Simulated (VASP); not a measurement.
The system is RuRh.

```
Rh Ru
1.0
     2.70942    0.00000    0.00000
    -1.35471    2.34642    0.00000
     0.00000    0.00000    4.29837
Rh Ru
1 1
Direct
  0.66667 0.33333 0.00000
  0.00000 0.00000 0.50000
```

The cell comes from a database or a generator and needn't be the stable form of this composition.

```yaml
Program: VASP 6.6.1
Task: relaxation of cell and atoms
Functional: PBEsol
Potentials_or_basis: VASP PAW PBE potentials, release 64 (Rh_pv, Ru_pv)
Cutoff: 600 eV
k_mesh: 10 × 10 × 6
Occupations: fermi-dirac, width 0.05 eV
Spin: no spin polarisation
```

At the start: pressure -5.7 GPa; volume 13.66 Å³/atom.

Where does the relaxation end?

Over 5 steps the energy falls by 4.6 meV/atom and the volume is 13.41 Å³/atom (-1.8 %); space group P-6m2 (No. 187, to 0.05 Å).

Step by step:
| step | energy change (eV) | largest force (eV/Å) | pressure (GPa) | volume (Å³) |
| --- | --- | --- | --- | --- |
| 1 | 0.0000 | 0.0000 | -5.67 | 27.33 |
| 2 | 0.0690 | 0.0000 | 19.29 | 25.46 |
| 3 | -0.0091 | 0.0000 | -0.10 | 26.84 |
| 4 | -0.0091 | 0.0000 | 0.01 | 26.83 |
| 5 | -0.0091 | 0.0000 | 0.00 | 26.83 |

Final structure:
```
Rh Ru
1.0
     2.69394    0.00000    0.00000
    -1.34697    2.33302    0.00000
     0.00000    0.00000    4.26839
Rh Ru
1 1
Direct
  0.66667 0.33333 0.00000
  0.00000 0.00000 0.50000
```

Caveat: the PAW data sets were made with another functional, which shifts forces and pressure a little.

Time and hardware: the PBEsol cell relaxation behind this (2 atoms in its input) needed 91 s of wall time on one MPI rank of Intel Xeon Platinum 8488C (Sapphire Rapids). The command was `mpirun -np 1 vasp_std > vasp.out`. The host was shared with other jobs.
